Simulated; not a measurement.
**BiPO4 — electrostatic potentials at the O nuclei**

Cell: an entry of the Crystallography Open Database (COD; perhaps a calculated or model structure) whose atoms were relaxed with PBE, the cell held.

Space group P2_1/m (No. 11); a = 4.7023, b = 7.0674, c = 4.8807 Å, β = 96.30°.

| site | Wyckoff | site symmetry | x | y | z |
| --- | --- | --- | --- | --- | --- |
| Bi | 2e | m | 0.1575 | 0.7500 | 0.1361 |
| P | 2e | m | 0.3205 | 0.2500 | 0.3703 |
| O5 | 2e | m | 0.2595 | 0.2500 | 0.6777 |
| O7 | 2e | m | 0.3508 | 0.7500 | 0.6221 |
| O9 | 4f | 1 | 0.1807 | 0.4211 | 0.2063 |

One atom of each set is listed.

Computed with an electronic-structure code: DFT, PBE, plane waves and PAW, scalar-relativistic, 420 eV cutoff, Γ-centred 5×3×5 k-points, Fermi–Dirac smearing 0.02 eV.

The potential at a nucleus is that of all electrons and the other nuclei. A higher potential binds the core electrons more strongly, so differences between sites of one element are the initial-state part of core-level shifts.

(1) Rank the O sites by the potential at the nucleus, lowest first, and give each against the lowest.
A. O9: 1 P at 1.56 Å; also 2 Bi at 2.35–2.49 Å
B. O7: 1 P at 1.54 Å; also 2 Bi at 2.45–2.76 Å
C. O5: 1 P at 1.56 Å, 1 Bi at 2.25 Å, angle 131°; also 1 Bi at 2.79 Å

Results:

(1) B (0.00 V), A (0.16 V), C (0.36 V).

At this cell the PBE pressure is 3 GPa, with principal stresses up to 5 GPa in size, so it isn't the equilibrium cell of PBE.

Run time: the run behind this (12 atoms in its input) took 83 s of wall time on one thread of Arm Neoverse V1. Command: `dft run input.yaml --threads 1 --pin off --max-ram 2560MiB --backend cpu --events-out ev --progress --plain --runs-dir out`. The host was shared, and the program was a development build.
